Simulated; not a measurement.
YTe:

```xyz
2
Lattice="4.1091 0.0000 0.0000 -2.0545 3.5586 0.0000 0.0000 0.0000 4.0617" Properties=species:S:1:pos:R:3 pbc="T T T"
Te    0.0000    2.3724    2.0308
Y     0.0000    0.0000    0.0000
```

The cell comes from a database or a generator and needn't be the stable form of this composition.

| Quantity | Value |
| --- | --- |
| Program | unnamed code |
| Task | relaxation of cell and atoms |
| Functional | PBE |
| Dispersion | D4 |
| Potentials or basis | all-electron LAPW, scalar-relativistic |
| Basis error allowed | 0.001 eV/atom |
| k mesh | 8 × 8 × 7 |
| Occupations | fermi-dirac, width 0.05 eV |
| Spin | no spin polarisation |

At the start: volume 29.70 Å³/atom.

**Question.** Where does the relaxation end?

**Answer.** Over 5 steps the energy falls by 8.0 meV/atom and the volume is 28.61 Å³/atom (-3.7 %); space group P-6m2 (No. 187, to 0.05 Å).

The path:
| step | energy change (eV) | largest force (eV/Å) | volume (Å³) |
| --- | --- | --- | --- |
| 1 | 0.0000 | 0.0000 | 59.39 |
| 2 | -0.0067 | 0.0000 | 55.64 |
| 3 | -0.0159 | 0.0000 | 57.30 |
| 4 | -0.0159 | 0.0000 | 57.21 |
| 5 | -0.0159 | 0.0000 | 57.21 |

Final structure:
```yaml
crystal:
  lattice:
    - [4.05643, 0.00000, 0.00000]
    - [-2.02821, 3.51297, 0.00000]
    - [0.00000, 0.00000, 4.01471]
  atoms:
    - { symbol: Te, position: [0.33333, 0.66667, 0.50000] }
    - { symbol: Y, position: [0.00000, 0.00000, 0.00000] }
```

The PBE+D4 cell relaxation behind this (2 atoms in its input) needed 70 s (wall time) on one thread of Arm Neoverse V2, with a peak memory of 0.32 GiB. The command was `dft run input.yaml --threads 1 --pin off --max-ram 3072MiB --backend cpu --events-out ev --progress --plain --runs-dir out`. The host was shared, so the time is rough. The program was a development build.
